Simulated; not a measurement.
**How much do the gradients of K2Al2O3F2 depend on the method?**

Cell: a computed structure from the Materials Project (it need not be an observed phase).

```
CELL_PARAMETERS angstrom
5.69348 -4.14309 0.00000
5.69348 4.14309 0.00000
-0.13642 0.00000 6.18534
ATOMIC_POSITIONS crystal
K 0.84176 0.84176 0.33018
K 0.60156 0.60156 0.74414
K 0.39844 0.39844 0.25586
K 0.15824 0.15824 0.66982
Al 0.32620 0.92432 0.14479
Al 0.07568 0.67380 0.85521
Al 0.92432 0.32620 0.14479
Al 0.67380 0.07568 0.85521
O 0.50000 0.00000 0.00000
O 0.87791 0.87791 0.76683
O 0.26215 0.73785 0.00000
O 0.00000 0.50000 0.00000
O 0.73785 0.26215 0.00000
O 0.12209 0.12209 0.23317
F 0.44632 0.81649 0.38598
F 0.18351 0.55368 0.61402
F 0.81649 0.44632 0.38598
F 0.55368 0.18351 0.61402
```

Atom numbers follow the list; atoms alike are taken as one site, whose name carries the number of the first.

First run. The numbers come from a DFT calculation (PBE, plane waves and PAW, scalar-relativistic, 420 eV cutoff, Γ-centred 4×4×4 k-points, Fermi–Dirac smearing 0.02 eV).

```json
{"site": "K1", "atom": "1", "V_zz (10²¹ V/m²)": "-1.26", "η": "0.11"}
{"site": "K2", "atom": "2", "V_zz (10²¹ V/m²)": "1.53", "η": "0.07"}
{"site": "Al", "atom": "5", "V_zz (10²¹ V/m²)": "2.53", "η": "0.12"}
{"site": "O9", "atom": "9", "V_zz (10²¹ V/m²)": "4.33", "η": "0.28"}
{"site": "O10", "atom": "10", "V_zz (10²¹ V/m²)": "3.76", "η": "0.26"}
{"site": "O11", "atom": "11", "V_zz (10²¹ V/m²)": "3.93", "η": "0.18"}
{"site": "F", "atom": "15", "V_zz (10²¹ V/m²)": "5.85", "η": "0.05"}
```

Second run. The same atoms and settings, except that the functional is r2SCAN and the cutoff is 500 eV.

(1) Given the first result, estimate the second.

## Answers

(1) 

```json
{"site": "K1", "atom": "1", "V_zz": "-1.35", "η": "0.12", "change of V_zz": "-0.09"}
{"site": "K2", "atom": "2", "V_zz": "1.66", "η": "0.04", "change of V_zz": "+0.13"}
{"site": "Al", "atom": "5", "V_zz": "2.54", "η": "0.12", "change of V_zz": "+0.01"}
{"site": "O9", "atom": "9", "V_zz": "4.04", "η": "0.31", "change of V_zz": "-0.29"}
{"site": "O10", "atom": "10", "V_zz": "3.50", "η": "0.25", "change of V_zz": "-0.26"}
{"site": "O11", "atom": "11", "V_zz": "3.68", "η": "0.19", "change of V_zz": "-0.25"}
{"site": "F", "atom": "15", "V_zz": "5.66", "η": "0.04", "change of V_zz": "-0.19"}
```

The largest change of V_zz is on O9, from 4.33 to 4.04. In per cent, |V_zz| changes by +7 to +9 on K, 0 on Al, -7 to -6 on O, -3 on F (all sites that start above 0.5).

For the second run: The largest force is 0.4 eV/Å, so the atoms aren't at the calculated equilibrium and relaxing them would move these values. With these PAW files V_zz is typically within 2 to 3 % of all-electron values, but misses above 10 % occur on Al.

Timing: of two timed runs behind this (inputs of 18 atoms), the shorter took 47 s of wall time and the longer 1.7 min, on one thread of Arm Neoverse V1. Launch command: `dft run input.yaml --threads 1 --pin off --max-ram 2560MiB --backend cpu --events-out ev --progress --plain --runs-dir out`. The hosts were shared, so the times are rough. The program was a development build.
